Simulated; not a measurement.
A 4-atom cell of SrAlSiH (P3m1) from a materials database, relaxed with r2SCAN, was run under altered settings. All numbers are computed, without spin polarisation but where a row says otherwise.

```xyz
4
Lattice="4.2187 0.0000 0.0000 -2.1093 3.6535 0.0000 0.0000 0.0000 4.9668" Properties=species:S:1:pos:R:3 pbc="T T T"
Sr    0.0000    0.0000    0.0021
Al    2.1093    1.2178    2.2821
Si    0.0000    2.4357    2.7472
H     2.1093    1.2178    0.5464
```

The base run's other keys:
```yaml
kpoints:
  mp_grid: { grid: [6, 6, 2] }
hamiltonian:
  xc: hse06
scf:
  occupations: { method: fixed }
  n_extra_bands: 5
```

It takes 14 iterations with 1475 plane waves at 420 eV and 14 k points, and leaves a mean stress of -0.25 GPa. The gap over this mesh is 1.132 eV. It ran on 4 threads of Intel(R) Xeon(R) Processor @ 2.50GHz (Skylake/Cascade Lake) (shared host).

Outcomes, with energy and stress as changes against the base:
```tsv
setting	outcome	ΔF (meV/atom)	Δ mean stress (GPa)	gap on the mesh (eV)	iterations	wall time
PBE hybrid, exx coeff 0.4, omega 0.2078 1/Å	converged	–	-0.3	1.446	18	35 s
PBE hybrid, exx coeff 0.15, omega 0.5 1/Å	converged	–	+0.4	0.771	12	31 s
PBE hybrid, exx coeff 1.0, omega 0.2078 1/Å	converged	–	-1.6	2.915	21	43 s
scf.exx.max_outer_iter: 2	converged	0.0	0.0	1.132	16	37 s
hamiltonian.pseudopotentials: nc (cutoff then 980 eV)	converged	–	+0.4	1.140	15	81 s
```
A dash marks a value that wasn't obtained or can't be compared. Stress is positive in compression. The base took 33 s. The base's mesh is coarse for a hybrid, so its own values aren't converged.

- PBE hybrid, exx coeff 0.4, omega 0.2078 1/Å. That is 40 % exact exchange, screened with ω = 0.2078 1/Å, against HSE06's 25 % screened at 0.208 1/Å. The mean stress moves by -0.3 GPa and the gap on the mesh by +0.314 eV (to 1.446). Totals of different functionals aren't comparable. The program warns that on this mesh the truncation of the exchange isn't bounded, so part of the change can be an error of the mesh.
- PBE hybrid, exx coeff 0.15, omega 0.5 1/Å. That is 15 % exact exchange, screened with ω = 0.5 1/Å, against HSE06's 25 % screened at 0.208 1/Å. The mean stress moves by +0.4 GPa and the gap on the mesh by -0.361 eV (to 0.771). Totals of different functionals aren't comparable.
- PBE hybrid, exx coeff 1.0, omega 0.2078 1/Å. That is 100 % exact exchange, screened with ω = 0.2078 1/Å, against HSE06's 25 % screened at 0.208 1/Å. The mean stress moves by -1.6 GPa and the gap on the mesh by +1.783 eV (to 2.915). Totals of different functionals aren't comparable. The program warns that on this mesh the truncation of the exchange isn't bounded, so part of the change can be an error of the mesh.
- hamiltonian.pseudopotentials: nc. Another set of potentials replaces the default one; the cutoff becomes 980 eV and the cell holds 18 electrons (base 18). The mean stress moves by +0.4 GPa and the gap on the mesh by +0.008 eV (to 1.140). Totals and absolute levels hang on the potentials; gap and stress can be compared.

Within 1 meV an atom, 0.1 GPa and 0.005 eV of the base stay: scf.exx.max_outer_iter: 2.

The stress of a hybrid is loosely converged in these runs.

The meshes of the hybrids are coarse, so their gaps aren't converged to the digits shown.
